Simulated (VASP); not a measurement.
Wanted: the native input for a VASP 6.6.1 run.

| Property | Result |
| --- | --- |
| Task | relaxation of cell and atoms |
| Functional | PBE |
| Potentials or basis | VASP PAW PBE potentials, release 64 (Co, O) |
| Cutoff | 520 eV |
| k mesh | 12 × 12 × 12 |
| Occupations | gaussian, width 0.02 eV |
| Spin | no spin polarisation |
| Further INCAR settings | ALGO = Normal; EDIFF = 1e-07; IBRION = 2; EDIFFG = -0.002; NSW = 80; ISIF = 3 |

The structure of CoO lies in POSCAR:

```
CoO                                     
1.0
    0.0000000000      2.0499417604      2.0499417604
    2.0499417604     -0.0000000000      2.0499417604
    2.0499417604      2.0499417604      0.0000000000
  Co              O             
     1     1
Direct
     0.0000000000000000    0.0000000000000000    0.0000000000000000
     0.5000000000000000    0.5000000000000000    0.5000000000000000
```

The input as run:

INCAR

```
SYSTEM = CoO
PREC = Accurate ; ENCUT = 520
EDIFF = 1E-7 ; ISMEAR = 0
SIGMA = 0.02 ; LREAL = .False.
LASPH = .True. ; NELM = 60
ALGO = Normal ; ISIF = 3
LWAVE = .False. ; LCHARG = .False.
GGA = PE ; IBRION = 2
NSW = 80 ; EDIFFG = -0.002
```

KPOINTS

```
Automatic mesh
0
Gamma
  12 12 12
  0 0 0
```

Potentials or basis: VASP PAW PBE potentials, release 64 (Co, O).

Run with:

```bash
$ cat potpaw_PBE.64/Co/POTCAR potpaw_PBE.64/O/POTCAR > POTCAR
$ mpirun -np 1 vasp_std > vasp.out
```

Results of the run:

| Quantity | Value |
| --- | --- |
| Relaxed volume | 8.62 Å³/atom |
| Relaxed cell | a = 2.899 Å, b = 2.899 Å, c = 2.899 Å, α = 60.00°, β = 60.00°, γ = 60.00° |
| Space group after relaxing (to 0.05 Å) | Fm-3m (No. 225) |
| Energy gained by relaxing | 0.0 meV/atom |
| Ionic steps | 2 |
| Pressure after relaxing | 0.0 GPa |
| Band gap on the k mesh | none (metal or under the smearing width) |

Caveat: an odd number of electrons without spin polarisation forces a metal; a magnetic or distorted state may lie lower; the run has no spin polarisation; semilocal functionals often make such compounds metallic where correlation or magnetic order opens a gap, which also shifts bond lengths.

It took 13 s on 1 thread of Intel(R) Xeon(R) Platinum 8488C (Sapphire Rapids) (shared host), peak memory 0.14 GiB.
